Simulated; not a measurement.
**TaS2, one cell by several methods**

```
Ta S
1.0
     3.35000   -0.03350   -0.03350
    -1.70401    2.91794   -0.01226
    -0.05860   -0.05860    5.86000
Ta S
1 2
Direct
  0.00000 0.00000 0.00000
  0.33333 0.66667 0.25000
  0.66667 0.33333 0.75000
```

Atoms are numbered in the order listed.

The cell comes from COD entry 1537360, which wasn't checked; take it as a given geometry. It differs from other determinations. The listed cell was then made from it by scaling, straining or moving an atom.

Spin polarisation is left out, and whether a magnetic state lies lower isn't shown here.

No spin–orbit coupling, which matters for the heavy atoms here.

Methods: DFT, PBE, PAW with the program's default frozen-core files, scalar-relativistic; DFT, PBE, all-electron PAW with datasets made for the crystal, scalar-relativistic; DFT, PBE, all-electron LAPW, scalar-relativistic.

For PAW: a Γ-centred 9×9×5 k mesh, Fermi–Dirac smearing of 0.03 eV, cutoff 420 eV, no spin polarisation. The crystal-made all-electron datasets (AE datasets) take a cutoff of 420 eV at this cell. LAPW targets a basis error of 1 meV/atom. The runs share mesh, smearing and spin set-up. Plane-wave (PAW) pressures include the program's estimate of the Pulay term.

Stress and pressure are positive in compression.

The change that made this cell: equal xy, yz and zx engineering shear strains of -2 %.

| quantity | PAW | AE datasets | LAPW |
| --- | --- | --- | --- |
| pressure (GPa) | 9.23 | 9.22 | 9.22 |
| stress xx (GPa) | 6.50 | 6.50 | 6.50 |
| stress yy (GPa) | 8.75 | 8.74 | 8.75 |
| stress zz (GPa) | 12.44 | 12.41 | 12.42 |
| stress yz (GPa) | 2.44 | 2.43 | 2.43 |
| stress xz (GPa) | 1.20 | 1.20 | 1.20 |
| stress xy (GPa) | 0.51 | 0.51 | 0.51 |
| force on S2, z (eV/Å) | 1.243 | 1.240 | 1.239 |

Cost: 3 timed runs behind this (inputs of 3 atoms) took 14 s to 2.2 min of wall time each, on one thread of Arm Neoverse V1. Launch command: `dft run input.yaml --threads 1 --pin off --max-ram 6144MiB --backend cpu --events-out ev --progress --plain --runs-dir out`. The hosts were shared, so the times are rough. The program was a development build.
